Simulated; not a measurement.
**Perturbing AlH3**

Base: a COD entry, ions relaxed with PBE at fixed cell.

```
Al H
1.0
     5.38062    0.00000    0.00000
     0.00000    7.35553    0.00000
     0.00000    0.00000    5.77509
Al H
6 18
Direct
  0.00000 0.00000 0.50000
  0.50000 0.50000 0.00000
  0.78891 0.08648 0.00000
  0.21109 0.91352 0.00000
  0.28891 0.41352 0.50000
  0.71109 0.58648 0.50000
  0.00000 0.50000 0.50000
  0.50000 0.00000 0.00000
  0.79656 0.08611 0.29878
  0.20344 0.91389 0.29878
  0.29656 0.41389 0.20122
  0.70344 0.58611 0.20122
  0.20344 0.91389 0.70122
  0.79656 0.08611 0.70122
  0.70344 0.58611 0.79878
  0.29656 0.41389 0.79878
  0.10091 0.13939 0.00000
  0.89909 0.86061 0.00000
  0.60091 0.36061 0.50000
  0.39909 0.63939 0.50000
  0.67874 0.30249 0.00000
  0.32126 0.69751 0.00000
  0.17874 0.19751 0.50000
  0.82126 0.80249 0.50000
```

Atoms are numbered from 1 in the order listed; like atoms form one site, named after its first atom.

The numbers come from a DFT calculation (PBE, plane waves and PAW, scalar-relativistic, 420 eV cutoff, Γ-centred 5×4×5 k-points, Fermi–Dirac smearing 0.02 eV).

Gradients in 10²¹ V/m²:

| site | atoms | V_zz base | η base | V_zz variant | η variant |
| --- | --- | --- | --- | --- | --- |
| Al1 | 1, 2 | 0.95 | 0.06 | 0.81 | 0.71 |
| Al3 | 3, 4, 5, 6 | -0.75 | 0.70 | 1.09 | 0.78 |
| H7 | 7, 8 | 1.70 | 0.00 | 1.69 | 0.00 |
| H9 | 9, 10, 11, 12, 13, … | 1.17 | 0.23 | 1.11 | 0.21 |
| H17 | 17, 18, 19, 20 | -0.61 | 0.80 | -0.62 | 0.79 |
| H21 | 21, 22, 23, 24 | 1.48 | 0.02 | 1.47 | 0.02 |

Question: Which change was made?
A. z stretched by 3 %, ions relaxed
B. atom 21 (H) moved by 0.10 Å along (0.000, 0.000, 0.100) Å
C. equal xy, yz and zx engineering shear strains of -2 %, ions relaxed
D. volume scaled by 1.03, ions relaxed

Answer: A. The largest change of V_zz along a kept axis is on Al1, from 0.95 to 0.81. The whole tensor moves most on Al3, by 0.45 along its most changed direction. In per cent, |V_zz| changes by -15 on Al, -5 to +2 on H (all sites that start above 0.5, bar those whose gradient vanishes or changes sign or whose main axis turns by over 40°). Where |V_zz| stays above 0.1 and the axes keep their order, η moves most on Al1, from 0.06 to 0.71. On Al3 the largest principal value lies along another axis in the second run, so the two V_zz can't be compared directly.

Run times: 5 timed runs behind this (inputs of 24 atoms) needed 29 to 57 s of wall time each (median 36 s), on one thread of Intel Xeon Platinum 8488C (Sapphire Rapids). Launch command: `dft run input.yaml --threads 1 --pin off --max-ram 3072MiB --backend cpu --events-out ev --progress --plain --runs-dir out`. The hosts were shared, so the times are rough. The program was a development build.
